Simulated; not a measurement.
## Energy ranking of Ti₂Ag structures

The calculation used DFT PBE, scalar-relativistic, plane waves, PAW. Settings: cutoff 420 eV, Γ-centred meshes no coarser than 0.19 Å⁻¹ for metals and 0.3 Å⁻¹ for insulators (2π included), Gaussian smearing.

All energies are static (0 K, no zero-point motion). Only the structures computed here compete, so a lower one can exist. The k mesh leaves about 4 meV/atom of noise in metals. No run is spin-polarised.

| # | started from | space group | atoms | V (Å³/atom) | ΔE (meV/atom) | gap on mesh (eV) |
| --- | --- | --- | --- | --- | --- | --- |
| 1 | database cell | I4/mmm (No. 139) | 3 | 17.4 | 0 | 0.00 |
| 2 | cadmium chloride type, changed | R-3m (No. 166) | 3 | 17.5 | 115 | 0.00 |
| 3 | fluorite type | Fm-3m (No. 225) | 3 | 20.4 | 694 | 0.00 |
| 4 | rutile type, changed | P4_2/mnm (No. 136) | 6 | 21.4 | 972 | 0.00 |

The lowest structure: Space group I4/mmm (No. 139), tetragonal, a = 2.941 Å, c = 12.050 Å. Around Ti lie 8 Ti at 2.80–2.94 Å and 4 Ag at 2.94 Å; around Ag lie 8 Ti at 2.94 Å and 4 Ag at 2.94 Å. Its energy against the elements is -0.06 eV/atom. Energies over the elements count from the lowest elemental structures computed at the same level, with no empirical corrections.

```xyz
3
Lattice="-1.4706 1.4706 6.0251 1.4706 -1.4706 6.0251 1.4706 1.4706 -6.0251" Properties=species:S:1:pos:R:3 pbc="T T T"
Ti    0.0000    0.0000    3.9475
Ti    0.0000    0.0000    8.1027
Ag    0.0000    0.0000    0.0000
```

The second: Space group R-3m (No. 166), trigonal, a = 2.920 Å, c = 21.276 Å. Ti has 9 Ti at 2.77–2.92 Å and 3 Ag at 2.97 Å; Ag is coordinated by 6 Ag at 2.92 Å and 6 Ti at 2.97 Å.

Timing: 8 of the runs behind this needed 4.6 s to 4.8 min of wall time each (median 39 s), on 1 to 4 threads of various AMD EPYC, Arm Neoverse and Intel Xeon processors (where recorded). Launch command of the longest: `dft run input.yaml --threads 1 --pin off --max-ram 2560MiB --backend cpu --events-out ev --progress --plain --runs-dir out`. Some hosts were shared, and the program was a development build.
